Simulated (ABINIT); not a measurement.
The system is TiAu.

```
CELL_PARAMETERS angstrom
2.98648 0.00000 0.00000
-1.49324 2.58636 0.00000
0.00000 0.00000 4.55402
ATOMIC_POSITIONS crystal
Au 0.33333 0.66667 0.50000
Ti 0.00000 0.00000 0.00000
```

Measurements of this composition are mostly on another form, of space group No. 51.

```yaml
Program: ABINIT 10.8.3 (patched build)
Task: relaxation of cell and atoms
Functional: PBEsol
Potentials_or_basis: JTH PAW PBE v2.0
Cutoff: 544 eV
k_mesh: 10 × 10 × 6
Occupations: fermi-dirac, width 0.05 eV
Spin: no spin polarisation
```

At the start: pressure -7.0 GPa; volume 17.59 Å³/atom.

Task: How do energy, volume and symmetry change on relaxing?

Result: Over 9 steps the energy falls by 22.8 meV/atom and the volume is 16.58 Å³/atom (-5.8 %); space group P-6m2 (No. 187, to 0.05 Å).

The path:
| step | energy change (eV) | largest force (eV/Å) | pressure (GPa) | volume (Å³) |
| --- | --- | --- | --- | --- |
| 1 | 0.0000 | 0.0000 | -6.96 | 35.18 |
| 2 | -0.0264 | 0.0000 | -4.35 | 34.43 |
| 3 | -0.0413 | 0.0000 | 0.40 | 33.27 |
| 4 | -0.0418 | 0.0000 | 0.01 | 33.35 |
| 5 | -0.0431 | 0.0000 | -0.55 | 33.43 |
| 6 | -0.0446 | 0.0000 | -0.84 | 33.41 |
| 7 | -0.0453 | 0.0000 | -0.50 | 33.28 |
| 8 | -0.0455 | 0.0000 | -0.09 | 33.17 |
| 9 | -0.0455 | 0.0000 | -0.01 | 33.15 |

Final structure:
```cif
data_structure
_symmetry_space_group_name_H-M 'P 1'
_symmetry_Int_Tables_number 1
_cell_length_a 2.8956
_cell_length_b 2.8956
_cell_length_c 4.5659
_cell_angle_alpha 90.000
_cell_angle_beta 90.000
_cell_angle_gamma 120.000
_cell_volume 33.15
loop_
_atom_site_label
_atom_site_type_symbol
_atom_site_fract_x
_atom_site_fract_y
_atom_site_fract_z
_atom_site_occupancy
Au1 Au 0.33333 0.66667 0.50000 1
Ti1 Ti 0.00000 0.00000 0.00000 1
```

Caveat: the PAW data sets were made with another functional, which shifts forces and pressure a little.

Cost: the PBEsol cell relaxation behind this (2 atoms in its input) took 6.7 min of wall time on one thread of Intel Xeon Platinum 8488C (Sapphire Rapids). Launch command: `abinit run.abi > log 2>&1`. The host was shared, so the time is rough.
